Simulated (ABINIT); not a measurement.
The system is YSi.

```xyz
4
Lattice="2.1433 -5.2838 0.0000 2.1433 5.2838 0.0000 0.0000 0.0000 3.8337" Properties=species:S:1:pos:R:3 pbc="T T T"
Y     2.1433   -3.7977    0.9584
Y     2.1433    3.7977    2.8752
Si    2.1433   -0.7981    0.9584
Si    2.1433    0.7981    2.8752
```

The cell is a database's computed one.

* Program: ABINIT 10.8.3 (patched build)
* Task: relaxation of cell and atoms
* Functional: PBEsol
* Potentials or basis: JTH PAW PBE v2.0
* Cutoff: 435 eV
* k mesh: 5 × 5 × 5
* Occupations: fermi-dirac, width 0.05 eV
* Spin: no spin polarisation

At the start: pressure -2.6 GPa; volume 21.71 Å³/atom.

How do energy, volume and symmetry change on relaxing?

Over 10 steps the energy falls by 6.1 meV/atom and the volume is 21.09 Å³/atom (-2.9 %); space group Cmcm (No. 63, to 0.05 Å).

Step by step:
```tsv
step	energy change (eV)	largest force (eV/Å)	pressure (GPa)	volume (Å³)
1	0.0000	0.0764	-2.63	86.83
2	-0.0108	0.0584	-1.93	86.13
3	-0.0237	0.0393	0.18	84.20
4	-0.0239	0.0343	0.10	84.27
5	-0.0245	0.0087	-0.07	84.42
6	-0.0246	0.0063	-0.03	84.38
7	-0.0246	0.0044	0.00	84.36
8	-0.0246	0.0029	0.01	84.35
9	-0.0246	0.0012	0.01	84.35
10	-0.0246	0.0009	0.00	84.35
```

Final structure:
```yaml
crystal:
  lattice:
    - [2.11051, -5.22260, 0.00000]
    - [2.11051, 5.22260, 0.00000]
    - [0.00000, 0.00000, 3.82651]
  atoms:
    - { symbol: Y, position: [0.85976, 0.14024, 0.25000] }
    - { symbol: Y, position: [0.14024, 0.85976, 0.75000] }
    - { symbol: Si, position: [0.57601, 0.42399, 0.25000] }
    - { symbol: Si, position: [0.42399, 0.57601, 0.75000] }
```

Caveat: the PAW data sets were made with another functional, which shifts forces and pressure a little.

Timing: the PBEsol cell relaxation behind this (4 atoms in its input) took 9.4 min (wall time) on one thread of Arm Neoverse V1. Launch command: `abinit run.abi > log 2>&1`. The host was shared with other jobs, which can slow a run.
